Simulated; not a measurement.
Crystal: Sr2CuO3.

```
Sr Cu O
1.0
    -1.74250    1.95600    6.34400
     1.74250   -1.95600    6.34400
     1.74250    1.95600   -6.34400
Sr Cu O
2 1 3
Direct
  0.85240 0.35240 0.50000
  0.14760 0.64760 0.50000
  0.50000 0.00000 0.50000
  0.00000 0.00000 0.00000
  0.65400 0.15400 0.50000
  0.34600 0.84600 0.50000
```

Base run:

| Quantity | Value |
| --- | --- |
| Program | unnamed code |
| Functional | r2SCAN |
| Potentials or basis | built-in PAW |
| Cutoff | 500 eV (not typed: the program's choice for these potentials) |
| k mesh | 7 × 7 × 7 |
| Occupations | fermi-dirac, width 0.05 eV |
| Spin | spin-orbit coupling, no magnetisation |

Its results: band gap on the k mesh none (metal or under the smearing width); pressure 0.2 GPa; largest force 0.132 eV/Å.

**Question.** The run is repeated on the same cell with these changes: functional from r2SCAN to PBEsol; cutoff from 500 eV (not typed: the program's choice for these potentials) to 420 eV (not typed: the program's choice for these potentials). What comes out?

**Answer.** Band gap on the k mesh none (metal or under the smearing width); pressure -2.0 GPa; largest force 0.166 eV/Å.

Caveats: the run has no spin polarisation; semilocal functionals often make such compounds metallic where correlation or magnetic order opens a gap, which also shifts bond lengths; the PAW data sets come from PBE, with cores solved anew for the run's functional, which leaves a small shift of forces and pressure.

Wall times with 6 atoms in the input: PBEsol band structure with spin-orbit coupling, 2.7 min on 2 threads of Intel Xeon Platinum 8259CL (Skylake/Cascade Lake); r2SCAN band structure with spin-orbit coupling, 4.3 min on 2 threads of AMD EPYC 7R43 (Zen 3). This isn't a like-for-like benchmark. The hosts were shared, so the times are rough. The program was a development build.
